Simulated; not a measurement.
Set up this calculation, as the native input.

- Task: single point
- Functional: PBE
- Potentials or basis: built-in PAW
- Cutoff: 420 eV (not typed: the program's choice for these potentials)
- k mesh: 8 × 8 × 3
- Occupations: fermi-dirac, width 0.05 eV
- Spin: no spin polarisation

CaGe2:

```
Ge Ca
1.0
     4.00464    0.00000    0.00000
    -2.00232    3.46812    0.00000
     0.00000    0.00000   10.16286
Ge Ca
4 2
Direct
  0.00007 0.99835 0.49869
  0.00278 0.99656 0.00173
  0.65389 0.32887 0.10910
  0.32712 0.66293 0.60925
  0.67039 0.34665 0.79461
  0.32695 0.66190 0.29443
```

The cell comes from a database or a generator and needn't be the stable form of this composition.

The cell isn't the ideal one: atoms moved at random, drawn with an rms of 0.05 Å.

The input as run:

input.yaml

```yaml
crystal:
  lattice:
    - [4.0046374071, 0.0, 0.0]
    - [-2.0023187036, 3.4681177275, 0.0]
    - [0.0, 0.0, 10.16285813]
  atoms:
    - { symbol: Ge, position: [7.4e-05, -0.001646, 0.498691] }
    - { symbol: Ge, position: [0.002781, -0.003437, 0.001733] }
    - { symbol: Ge, position: [0.653885, 0.32887, 0.109101] }
    - { symbol: Ge, position: [0.327121, 0.662932, 0.609255] }
    - { symbol: Ca, position: [0.670391, 0.346648, 0.794609] }
    - { symbol: Ca, position: [0.32695, 0.661898, 0.294434] }
hamiltonian:
  xc: pbe
  pseudopotentials: { kind: paw }
kpoints:
  mp_grid: { grid: [8, 8, 3] }
scf:
  occupations: { method: fermi_dirac, width: 0.05 }
output:
  forces: true
  stress: true
  eigenvalues: true
```

Potentials or basis: built-in PAW.

Run with:

```bash
$ dft run input.yaml --threads 2 --pin off --max-ram 5120MiB --backend cpu --events-out ev --progress --plain --runs-dir out
```

It gave:

| Item | Value |
| --- | --- |
| Pressure | 1.2 GPa |
| Largest force | 0.438 eV/Å |
| Band gap on the k mesh | none (metal or under the smearing width) |

Wall time 25 s on 2 threads of Arm Neoverse V2, on a shared host, peak memory 0.67 GiB.
